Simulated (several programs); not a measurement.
**Many methods on one cell: HgI (I4/mmm)**

HgI (started from an entry of an open crystallographic database), relaxed with r2SCAN+rVV10 in the unnamed code, was computed with several methods. The symmetry is I4/mmm (No. 139, tetragonal); conventional cell a = 4.890 Å, c = 11.753 Å, 35.13 Å³ an atom. Hg has 1 Hg at 2.61 Å and 1 I at 2.77 Å; I has 1 Hg at 2.77 Å. The values are computed, spin-unpolarised, and not measurements.

```
Hg I
1.0
    -2.44504    2.44504    5.87636
     2.44504   -2.44504    5.87636
     2.44504    2.44504   -5.87636
Hg I
2 2
Direct
  0.11115 0.11115 0.00000
  0.88885 0.88885 0.00000
  0.34669 0.34669 0.00000
  0.65331 0.65331 0.00000
```

Gaps and times are for a single point on this cell; volume and bulk modulus come from each method's own relaxation or energy curve at fixed shape, which is too stiff where a cell has free coordinates or axes. Times are rough, from shared hosts (Arm Neoverse V2; NVIDIA H100 80GB HBM3), and each method has its own mesh and cell size. A double dagger marks a value from a curve with shape and coordinates held. PM6 (MOPAC), PM7 (MOPAC), GFN1-xTB (tblite), GFN2-xTB (tblite) treat a cluster of cells at its zone centre, which samples few k points: where these miss a band edge, the gap comes out too large for that reason alone. Gaps from k meshes are read at a limited set of points (mesh, symmetry points, PBE's band edges), so each method's own least gap may be somewhat smaller. xTB and the PM methods were fitted mostly to molecules, and can miss a solid's gap by electronvolts. Minimal bases can be far off for gaps. Times of the plane-wave rungs are withheld (a dash), since they come from other jobs, hosts and meshes; the meshes of hybrids and Hartree-Fock don't converge their gaps to the digits shown. Curves at held shape can't give the bulk modulus of a layered or molecular crystal, so none is listed. GLLB-SC's gap includes the derivative discontinuity. G0W0 is at finite bands, cutoff and mesh. d marks a direct gap, i an indirect one (no mark: not told apart), a dash a value that wasn't computed or didn't pass its checks.

```json
{"method": "PBE-D3(BJ)", "kind": "semilocal", "gap (eV)": "–", "own volume (Å³/atom)": "34.86", "bulk modulus (GPa)": "–", "atoms computed": "4", "processor time": "–"}
{"method": "r2SCAN+rVV10", "kind": "semilocal", "gap (eV)": "–", "own volume (Å³/atom)": "35.13", "bulk modulus (GPa)": "–", "atoms computed": "4", "processor time": "–"}
{"method": "PBE-D4", "kind": "semilocal", "gap (eV)": "–", "own volume (Å³/atom)": "34.80", "bulk modulus (GPa)": "–", "atoms computed": "4", "processor time": "–"}
{"method": "GFN1-xTB (tblite)", "kind": "tight binding", "gap (eV)": "3.26", "own volume (Å³/atom)": "36.50‡", "bulk modulus (GPa)": "–", "atoms computed": "cluster", "processor time": "–"}
{"method": "GFN2-xTB (tblite)", "kind": "tight binding", "gap (eV)": "2.52", "own volume (Å³/atom)": "–", "bulk modulus (GPa)": "–", "atoms computed": "cluster", "processor time": "–"}
{"method": "PM7 (MOPAC)", "kind": "semi-empirical", "gap (eV)": "7.03", "own volume (Å³/atom)": "–", "bulk modulus (GPa)": "–", "atoms computed": "cluster", "processor time": "–"}
{"method": "light PBE (260 eV, its own mesh)", "kind": "light plane-wave", "gap (eV)": "1.38 i", "own volume (Å³/atom)": "–", "bulk modulus (GPa)": "–", "atoms computed": "4", "processor time": "3.4 s"}
{"method": "PM6 (MOPAC)", "kind": "semi-empirical", "gap (eV)": "5.97", "own volume (Å³/atom)": "–", "bulk modulus (GPa)": "–", "atoms computed": "cluster", "processor time": "–"}
{"method": "PBE/SZV (CP2K)", "kind": "small basis", "gap (eV)": "1.86 i", "own volume (Å³/atom)": "–", "bulk modulus (GPa)": "–", "atoms computed": "4", "processor time": "–"}
{"method": "PBE", "kind": "semilocal", "gap (eV)": "1.39 i", "own volume (Å³/atom)": "–", "bulk modulus (GPa)": "–", "atoms computed": "4", "processor time": "–"}
{"method": "PBE/DZVP (CP2K)", "kind": "small basis", "gap (eV)": "1.33 i", "own volume (Å³/atom)": "38.14‡", "bulk modulus (GPa)": "–", "atoms computed": "4", "processor time": "–"}
{"method": "LDA", "kind": "semilocal", "gap (eV)": "1.26 i", "own volume (Å³/atom)": "–", "bulk modulus (GPa)": "–", "atoms computed": "4", "processor time": "–"}
{"method": "G0W0@PBE (180 eV screening cutoff)", "kind": "many-body", "gap (eV)": "2.31", "own volume (Å³/atom)": "–", "bulk modulus (GPa)": "–", "atoms computed": "4", "processor time": "–"}
{"method": "r2SCAN", "kind": "semilocal", "gap (eV)": "1.71 i", "own volume (Å³/atom)": "–", "bulk modulus (GPa)": "–", "atoms computed": "4", "processor time": "–"}
{"method": "GLLB-SC (GPAW)", "kind": "model potential", "gap (eV)": "2.24", "own volume (Å³/atom)": "–", "bulk modulus (GPa)": "–", "atoms computed": "4", "processor time": "–"}
{"method": "G0W0@r2SCAN (260 eV screening cutoff)", "kind": "many-body", "gap (eV)": "2.58", "own volume (Å³/atom)": "–", "bulk modulus (GPa)": "–", "atoms computed": "4", "processor time": "–"}
{"method": "PBE+SOC", "kind": "semilocal", "gap (eV)": "1.33 i", "own volume (Å³/atom)": "–", "bulk modulus (GPa)": "–", "atoms computed": "4", "processor time": "–"}
```

Against r2SCAN (1.71 eV) the nearest gap at the points sampled is that of PBE/SZV (CP2K) (+0.15 eV) and the farthest that of PM7 (MOPAC) (+5.32 eV). r2SCAN is only a yardstick of convenience: semilocal gaps usually lie below measured ones, which GLLB-SC and hybrids aim to mend.

Runs without a result: PBE/single zeta (GPAW) (single point).

Only the rows marked +SOC include spin-orbit coupling.
